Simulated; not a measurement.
## Straining NbSiAs

Method: DFT PBEsol, scalar-relativistic, plane waves, PAW. Settings: 420 eV cutoff, 10×10×6 k-mesh, Gaussian smearing of 0.10 eV, no spin polarisation.

Reference structure (relaxed):

```
Nb Si As
1.0
     3.47581    0.00000    0.00000
     0.00000    3.47581    0.00000
     0.00000    0.00000    7.87213
Nb Si As
2 2 2
Cartesian
  1.7379 0.0000 2.0045
  0.0000 1.7379 5.8676
  0.0000 0.0000 0.0000
  1.7379 1.7379 0.0000
  1.7379 0.0000 4.8093
  0.0000 1.7379 3.0628
```

Deformation: all cell vectors scaled alike, the atoms relaxed, all within the symmetry that the strain leaves. Energies are extrapolated to zero smearing.

```csv
strain (%),ΔE (meV/atom),a (Å),b (Å),c (Å)
-6.0,328.5,3.267,3.267,7.400
-4.0,136.2,3.337,3.337,7.557
-2.0,31.8,3.406,3.406,7.715
+0.0,0.0,3.476,3.476,7.872
+2.0,27.7,3.545,3.545,8.030
+4.0,102.9,3.615,3.615,8.187
+6.0,214.7,3.684,3.684,8.344
```

Problem. What stiffness (1/V) d²E/dε² at zero strain does a cubic fit over all points give?

Solution. A cubic fit gives (1/V) d²E/dε² = 1527 GPa at zero strain (nine times the bulk modulus at fixed shape).

Cost: 7 runs of about 8.3 core-minutes in all, on Arm Neoverse V1 (shared hosts).